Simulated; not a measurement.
**Could CdO exist in this structure?**

Plane-wave DFT with scalar-relativistic PAW potentials. The crystal relaxes under PBE to Fm-3m with a = 4.768 Å, 13.55 Å³/atom. No spin polarisation.

```
Cd O
1.0
     0.00000    2.38384    2.38384
     2.38384    0.00000    2.38384
     2.38384    2.38384    0.00000
Cd O
1 1
Direct
  0.00000 0.00000 0.00000
  0.50000 0.50000 0.50000
```

Test it against the elements, against displacements at the zone centre and against strain.

- Energy over the elements: -1.010 eV/atom (PBE, standard states in the same functional, gases uncorrected)
- Optical modes at Γ: all 3 real, at 253 cm⁻¹ (PBEsol, no gap at this level, so no LO-TO term)
- Least eigenvalue of the elastic tensor: 47 GPa (PBEsol, smearing 0.15 eV on a cell relaxed with it; where the run has no gap this value hangs on mesh and smearing)

It passes all three tests. So it is a local minimum against everything tried and bound against the elements. Modes at other wave vectors, other structures and decomposition into other compounds weren't tested here. The cell tested can't double, which is how many cubic oxides and halides distort (tilted octahedra, shifted anions). The modes and the tensor belong to cells relaxed at their own level (12.90 Å³/atom for the tensor), not to the cell shown; modes and shear constants soften as a cell grows, so the larger cell shown may fail a test that the smaller one passes.

Timing: 7 timed runs behind this needed 3.4 to 71 s of wall time each (median 11 s), on 1 to 4 threads of Intel Xeon 6975P-C (Granite Rapids) or Intel Xeon Platinum 8375C (Ice Lake), where recorded. Among them: PBE cell relaxation, 6.5 s on 2 threads; PBEsol elastic-constant run, 71 s on one thread. This isn't a like-for-like benchmark. Some hosts were shared, so the times are rough. The program was a development build.
